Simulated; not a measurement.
## Two inputs for RbB2P2HO9

Cell: a Materials Project structure (computed, not necessarily an observed phase), taken as it stands.

```cif
data_RbB2P2HO9
_symmetry_space_group_name_H-M 'P2_1/c'
_symmetry_Int_Tables_number 14
_cell_length_a 6.8636
_cell_length_b 12.3075
_cell_length_c 8.9474
_cell_angle_alpha 90.000
_cell_angle_beta 97.610
_cell_angle_gamma 90.000
loop_
_atom_site_label
_atom_site_type_symbol
_atom_site_symmetry_multiplicity
_atom_site_Wyckoff_symbol
_atom_site_fract_x
_atom_site_fract_y
_atom_site_fract_z
Rb Rb 4 e 0.7275 0.3795 0.1897
B5 B 4 e 0.9319 0.6379 0.3604
B7 B 4 e 0.6164 0.6356 0.4692
H H 4 e 0.7778 0.9801 0.4114
P17 P 4 e 0.8726 0.7081 0.0575
P19 P 4 e 0.7102 0.0382 0.1772
O25 O 4 e 0.9906 0.2047 0.0045
O27 O 4 e 0.9283 0.0459 0.1525
O28 O 4 e 0.9378 0.7153 0.2305
O30 O 4 e 0.8951 0.9049 0.4969
O33 O 4 e 0.7426 0.5932 0.3701
O34 O 4 e 0.6560 0.7496 0.0149
O35 O 4 e 0.6888 0.0409 0.3483
O36 O 4 e 0.6237 0.9284 0.1167
O38 O 4 e 0.5957 0.1362 0.1001
```

One atom of each set is listed.

Reference run. The numbers come from a DFT calculation (PBE, plane waves and PAW, scalar-relativistic, 420 eV cutoff, Γ-centred 3×2×3 k-points, Fermi–Dirac smearing 0.02 eV).

(1) The input is changed as follows: `total_charge`: not typed → 1; `basis.xc_grid`: not typed → 1. What happens to V_zz (10²¹ V/m²) and η?

## Answers

(1) 

```
site  V_zz reference  η reference  V_zz changed  η changed
  Rb           -2.08         0.79         -1.83       0.82
 P17           -3.22         0.70         -3.26       0.66
 P19           -1.31         0.89         -1.39       0.81
 O25           11.05         0.64         10.87       0.60
 O27           12.43         0.39         12.39       0.41
 O28           12.09         0.33         11.60       0.26
 O30            9.32         0.21          8.87       0.14
 O33           10.67         0.65          9.34       0.24
 O34           11.15         0.61         10.81       0.55
 O35           10.49         0.79         10.40       0.78
 O36           12.17         0.25         11.90       0.33
 O38           11.69         0.53         11.61       0.52
```

The largest change of V_zz is on O33, from 10.67 to 9.34. In per cent, |V_zz| changes by -12 on Rb, +1 on P, -13 to 0 on O (all sites that start above 2). Where |V_zz| stays above 0.1, η moves most on O33, from 0.65 to 0.24. The table leaves out 3 of the 15 sites, with |V_zz| up to 1.31; their tensors move by 0.08 at most along any direction. The statements above cover all sites. The changed cell holds a charge of +1 on a uniform background, so it isn't the neutral crystal. It has an odd number of electrons and no spin polarisation, so the extra carrier is shared by both spins and spread out, where a real one carries spin and can localise. At these positions the changed run has forces up to 0.5 eV/Å, so its atoms aren't at their own equilibrium. The gap no longer holds the Fermi energy in the changed run, so its gradients also hang on the k-mesh and the smearing. SCF iterations: 8 and 17.

On the reference run: Without spin–orbit coupling (the program notes it for Rb) the gradients can shift by some per cent, and by up to a factor of two, as the program warns.

Timing: of two timed runs behind this (inputs of 60 atoms), the shorter took 69 s of wall time and the longer 90 s, on 4 threads of Arm Neoverse V2. Launch command: `dft run input.yaml --threads 4 --pin off --max-ram 8192MiB --backend cpu --events-out ev --progress --plain --runs-dir out`. The hosts were shared, and the program was a development build.
